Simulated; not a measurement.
**Across 7 crystals: F(compensated) − F(parallel) per magnetic atom**

Functional: PBE. PAW runs (default files) of parallel moments and of the lowest compensated collinear order that kept its pattern in the cell listed; other supercells weren't tried and can hold lower orders.

Cells, held fixed (database entries or supercells of them):
- MnHg (P4/mmm): cell vectors (3.288, 0.000, 0.000); (0.000, 3.288, 0.000); (0.000, 0.000, 6.626) Å; Mn1 (0.500 0.500 0.250), Mn2 (0.500 0.500 0.750), Hg3 (0.000 0.000 0.000), Hg4 (0.000 0.000 0.500); starts Mn1 4 μB, Mn2 4 μB; 11×11×6 mesh, smearing 0.05 eV
- MnSe (Fm-3m): cell vectors (0.000, -2.720, 2.720); (0.000, 2.720, 2.720); (-5.440, 0.000, 0.000) Å; Mn1 (0.000 0.000 0.000), Mn2 (0.500 0.500 0.500), Se3 (0.000 0.000 0.500), Se4 (0.500 0.500 0.000); starts Mn1 4 μB, Mn2 4 μB; 8×8×6 mesh, smearing 0.03 eV; the entry's cell lengths or inner coordinates differ somewhat from later room-temperature determinations
- MnRh (P4/mmm): cell vectors (2.779, -2.779, 0.000); (2.779, 2.779, 0.000); (2.779, 0.000, 3.560) Å; Mn1 (0.000 0.000 0.000), Mn2 (0.500 0.500 0.000), Rh3 (0.750 0.250 0.500), Rh4 (0.250 0.750 0.500); starts Mn1 4 μB, Mn2 4 μB; 9×9×9 mesh, smearing 0.05 eV
- MnAu (P4/mmm): cell vectors (0.000, 3.189, 3.310); (3.189, 0.000, 0.000); (0.000, 3.189, -3.310) Å; Mn1 (0.500 0.500 0.000), Mn2 (0.000 0.500 0.500), Au3 (0.000 0.000 0.000), Au4 (0.500 0.000 0.500); starts Mn1 4 μB, Mn2 4 μB; 7×9×7 mesh, smearing 0.03 eV
- MnHg (Pm-3m): cell vectors (3.315, 0.000, 0.000); (0.000, 3.315, 0.000); (0.000, 0.000, 6.630) Å; Mn1 (0.500 0.500 0.250), Mn2 (0.500 0.500 0.750), Hg3 (0.000 0.000 0.000), Hg4 (0.000 0.000 0.500); starts Mn1 4 μB, Mn2 4 μB; 9×9×5 mesh, smearing 0.1 eV
- MnSe (F-43m): cell vectors (0.000, -2.910, 2.910); (0.000, 2.910, 2.910); (-5.820, 0.000, 0.000) Å; Mn1 (0.000 0.000 0.000), Mn2 (0.500 0.500 0.500), Se3 (0.000 0.500 0.750), Se4 (0.500 0.000 0.250); starts Mn1 4 μB, Mn2 4 μB; 9×9×6 mesh, smearing 0.03 eV
- MnSe (P6_3/mmc): cell vectors (3.859, 0.000, 0.000); (-1.930, 3.342, 0.000); (0.000, 0.000, 5.972) Å; Mn1 (0.000 0.000 0.000), Mn2 (0.000 0.000 0.500), Se3 (0.667 0.333 0.250), Se4 (0.333 0.667 0.750); starts Mn1 4 μB, Mn2 4 μB; 10×10×6 mesh, smearing 0.05 eV

```tsv
crystal	compensated order	F(compensated) − F(parallel) (meV per magnetic atom)	largest moment, parallel (μB)	largest moment, compensated (μB)
MnHg (P4/mmm)	Mn1↑, Mn2↓	?	3.86	3.85
MnSe (Fm-3m)	Mn1↑, Mn2↓	-26.7	4.26	4.25
MnRh (P4/mmm)	Mn1↑, Mn2↓	?	3.22	3.12
MnAu (P4/mmm)	Mn1↑, Mn2↓	+84.1	3.96	3.95
MnHg (Pm-3m)	Mn1↑, Mn2↓	-48.2	3.85	3.88
MnSe (F-43m)	Mn1↑, Mn2↓	-257.3	4.21	4.03
MnSe (P6_3/mmc)	Mn1↑, Mn2↓	-214.9	3.97	4.04
```

Task: Give the missing entry: row "MnRh (P4/mmm)", column "F(compensated) − F(parallel) (meV per magnetic atom)".

Result: -167.9.

Task: Give the missing entry: row "MnHg (P4/mmm)", column "F(compensated) − F(parallel) (meV per magnetic atom)".

Result: -44.1.

Crystals that lost either pattern aren't listed.

The runs typed with the search for lower states off end where their start leads. Spin–orbit coupling is left out although heavy atoms are present. None of this fixes the real material's magnetic order: only patterns that fit the cell were computed, at zero temperature, with a functional that can overstate moments.

Timing: 14 timed runs behind this (inputs of 4 atoms) took 6 to 27 s of wall time each (median 16 s), on 2 threads of various AMD EPYC, Arm Neoverse and Intel Xeon processors. Launch command: `dft run input.yaml --threads 2 --pin off --max-ram 6144MiB --backend cpu --events-out ev --progress --plain --runs-dir out`. The hosts were shared, so the times are rough. The program was a development build.
